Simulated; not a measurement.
# Al₅C₃N: what a change does to the field gradients

Base: a COD entry, ions relaxed with PBE at fixed cell.

```
Al C N
1.0
     3.28100    0.00000    0.00000
    -1.64050    2.84143    0.00000
     0.00000    0.00000   21.67000
Al C N
10 6 2
Direct
  0.00000 0.00000 0.15907
  0.00000 0.00000 0.65907
  0.33333 0.66667 0.26257
  0.66667 0.33333 0.76257
  0.33333 0.66667 0.04461
  0.66667 0.33333 0.54461
  0.00000 0.00000 0.34758
  0.00000 0.00000 0.84758
  0.33333 0.66667 0.45283
  0.66667 0.33333 0.95283
  0.00000 0.00000 0.00199
  0.00000 0.00000 0.50199
  0.00000 0.00000 0.24889
  0.00000 0.00000 0.74889
  0.33333 0.66667 0.36573
  0.66667 0.33333 0.86573
  0.33333 0.66667 0.12973
  0.66667 0.33333 0.62973
```

Atoms are numbered from 1 in the order listed; like atoms form one site, named after its first atom.

Level of theory: DFT, PBE, plane waves and PAW, scalar-relativistic, 420 eV cutoff, Γ-centred 10×10×2 k-points, Fermi–Dirac smearing 0.02 eV.

Gradients in 10²¹ V/m², for some of the sites:

```tsv
site	atoms	V_zz base	η base	V_zz variant	η variant
Al1	1	-2.17	0.00	-2.18	0.08
Al2	2	-2.17	0.00	-2.18	0.07
Al3	3	6.43	0.00	6.41	0.02
Al5	5	-3.33	0.00	-3.33	0.03
Al6	6	-3.33	0.00	-3.33	0.07
Al7	7	4.19	0.00	4.18	0.04
Al9	9	-4.66	0.00	-4.65	0.07
Al10	10	-4.66	0.00	-4.65	0.04
C11	11	-0.43	0.00	-0.44	0.42
C12	12	-0.43	0.00	-0.45	0.53
C13	13	1.26	0.00	1.27	0.11
C15	15	1.46	0.00	1.46	0.13
N17	17	-0.88	0.00	-0.91	0.16
N18	18	-0.88	0.00	-0.92	0.22
```

Q: Which change was made?
A. atom 6 (Al) moved by 0.05 Å along (-0.012, 0.024, -0.042) Å
B. volume scaled by 0.96, ions relaxed
C. equal xy, yz and zx engineering shear strains of -1 %, ions relaxed
D. volume scaled by 1.02, ions relaxed

A: C. It leaves 18 symmetry-distinct sites where the base has 9; another option leaves as many, so the size and sign of the changes have to decide. The largest change of V_zz is on N18, from -0.88 to -0.92. In per cent, |V_zz| changes by 0 on Al, 0 on C, +3 to +4 on N (all sites that start above 0.5). Where |V_zz| stays above 0.1, η moves most on C12, from 0.00 to 0.53. The table leaves out 4 of the 18 sites, with |V_zz| up to 6.43; their tensors move by 0.11 at most along any direction. The statements above cover all sites.

For the base: With a gap of 0.8 eV on this mesh, small gradients can still move by 0.1 × 10²¹ V/m² or more as the k-mesh gets denser.
For the variant: With a gap of 0.7 eV on this mesh, small gradients can still move by 0.1 × 10²¹ V/m² or more as the k-mesh gets denser.

Run times: 5 timed runs behind this (inputs of 18 atoms) took 44 s to 4.2 min of wall time each (median 74 s), on one thread of Intel Xeon Platinum 8488C (Sapphire Rapids). Launch command: `dft run input.yaml --threads 1 --pin off --max-ram 3072MiB --backend cpu --events-out ev --progress --plain --runs-dir out`. The hosts were shared with other jobs. The program was a development build.
